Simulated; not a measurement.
## Ba2N: stiffness from a series of strains

```
CELL_PARAMETERS angstrom
1.99540 1.15204 7.35967
-1.99540 1.15204 7.35967
0.00000 -2.30409 7.35967
ATOMIC_POSITIONS crystal
Ba 0.26690 0.26690 0.26690
Ba 0.73310 0.73310 0.73310
N 0.00000 0.00000 0.00000
```

Atoms are numbered in the order listed.

Conventional cell: a = 3.991 Å, b = 3.991 Å, c = 22.079 Å, α = 90.00°, β = 90.00°, γ = 120.00°. Ba (atom 1) has 3 N at 2.73 Å as nearest neighbours. Around N (atom 3) lie 6 Ba at 2.73 Å.

The cell is COD entry 1535917, as deposited and not checked against the literature; nothing was relaxed.

Spin–orbit coupling is left out, though it moves levels of the heavy atoms by tenths of an eV or more.

All numbers below come from DFT, LDA, all-electron LAPW, scalar-relativistic.

Numerical set-up: a Γ-centred 9×9×9 k mesh, Fermi–Dirac smearing of 0.02 eV, basis error target 1 meV/atom, no spin polarisation.

The strain is applied along the Cartesian axes of the cell as listed (the other components stay zero). Fractional coordinates are held (clamped ions).

σ is the change of stress from the unstrained cell, whose pressure is -1.91 GPa (positive in compression); in σ tension is positive, so slopes are stress–strain coefficients at that pressure. In a metal the k mesh adds noise.

Only quantities that a quadratic follows smoothly over the whole series are listed; rougher ones are left out.

| εxx = εyy | σzz (GPa) | σxx (GPa) |
| --- | --- | --- |
| -0.0200 | -0.72 | -1.46 |
| -0.0100 | -0.35 | -0.72 |
| 0.0000 | 0.00 | 0.00 |
| 0.0200 | 0.61 | 1.34 |

Fit the series and read off the stiffness at zero strain.

Least-squares fits y = p0 + p1 x + p2 x² to the rows give σzz (GPa): p1 = 33.3, p2 = -130; σxx (GPa): p1 = 70, p2 = -150. So C13 + C23 = 33 GPa and C11 + C12 = 70 GPa, for these axes.

One run, at εxx = εyy = 0.0100, is withheld. Predict its row.

The fits give 0.32, 0.68; the run gave 0.32, 0.69.

Timing: 5 timed runs behind this (inputs of 3 atoms) needed 60 to 70 s of wall time each (median 60 s), on one thread of Arm Neoverse V2. Launch command: `dft run input.yaml --threads 1 --pin off --max-ram 4096MiB --backend cpu --events-out ev --progress --plain --runs-dir out`. The hosts were shared with other jobs. The program was a development build.
